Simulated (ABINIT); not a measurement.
MoPt:

```xyz
2
Lattice="2.8215 0.0000 0.0000 -1.4107 2.4435 0.0000 0.0000 0.0000 4.5271" Properties=species:S:1:pos:R:3 pbc="T T T"
Pt    0.0000    1.6290    2.2635
Mo    1.4107    0.8145    0.0000
```

The cell comes from a database or a generator and needn't be the stable form of this composition.

* Program: ABINIT 10.8.3 (patched build)
* Task: relaxation of cell and atoms
* Functional: PBEsol
* Potentials or basis: JTH PAW PBE v2.0
* Cutoff: 517 eV
* k mesh: 11 × 11 × 6
* Occupations: fermi-dirac, width 0.05 eV
* Spin: no spin polarisation

At the start: pressure -10.1 GPa; volume 15.61 Å³/atom.

Problem. How do energy, volume and symmetry change on relaxing?

Solution. Over 5 steps the energy falls by 18.8 meV/atom and the volume is 15.03 Å³/atom (-3.7 %); space group P-6m2 (No. 187, to 0.05 Å).

Step by step:
```
step  energy change (eV)  largest force (eV/Å)  pressure (GPa)  volume (Å³)
   1              0.0000                0.0000          -10.06        31.21
   2             -0.0362                0.0000           -1.83        30.26
   3             -0.0374                0.0000            0.13        30.05
   4             -0.0375                0.0000            0.08        30.06
   5             -0.0376                0.0000            0.00        30.06
```

Final structure:
```xyz
2
Lattice="2.7821 0.0000 0.0000 -1.3911 2.4094 0.0000 0.0000 0.0000 4.4850" Properties=species:S:1:pos:R:3 pbc="T T T"
Pt    0.0000    1.6063    2.2425
Mo    1.3911    0.8031    0.0000
```

Caveat: the PAW data sets were made with another functional, which shifts forces and pressure a little.

Timing: the PBEsol cell relaxation behind this (2 atoms in its input) took 3 min (wall time) on one thread of Arm Neoverse V2. Command: `abinit run.abi > log 2>&1`. The host was shared, so the time is rough.
